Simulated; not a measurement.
A plane-wave DFT run (scalar-relativistic PAW potentials unless the input names others): input and command.

```yaml
crystal:
  lattice:
    - [0.0, 4.1351811263, 4.279597607]
    - [2.4038689094, 0.0, 4.279597607]
    - [2.4038689094, 4.1351811263, 0.0]
  atoms:
    - { symbol: Ti, position: [0.7437600591, 0.7562399409, 0.7562399409] }
    - { symbol: Ti, position: [0.5062399409, 0.4937600591, 0.4937600591] }
    - { symbol: Si, position: [0.0851578847, 0.4186948164, 0.0884910335] }
    - { symbol: Si, position: [0.4076562654, 0.0884910335, 0.4186948164] }
    - { symbol: Si, position: [0.1648421153, 0.8313051836, 0.1615089665] }
    - { symbol: Si, position: [0.8423437346, 0.1615089665, 0.8313051836] }
basis:
  ecutwfc: "30 meV"
kpoints:
  mp_grid: { grid: [14, 14, 14] }
hamiltonian:
  xc: pbe
scf:
  occupations: { method: gaussian, width: 0.15 }
  max_iter: 100
output:
  forces: true
  eigenvalues: true
  stress: true
```

```bash
dft run input.yaml --threads 2 --pin off --max-ram 5120MiB --backend cpu --events-out ev --progress --plain --runs-dir out
```

Problem. Will this input run?

Solution. The program refuses it, because of a cutoff in the wrong unit (basis.ecutwfc: 420 → "30 meV"). With the sound run's settings it is accepted.

Abridged log:
```
Error: inconsistent input (basis.ecutwfc, kpoints): the smallest per-k basis holds n_pw = 0 plane waves (k-point 1, counted from 0 among those solved) but the deck needs at least 21 band(s) per channel, and no run solves more bands than the smallest per-k basis has plane waves; raise basis.ecutwfc until the smallest per-k basis, which caps the automatic band count, holds at least 21 plane waves
```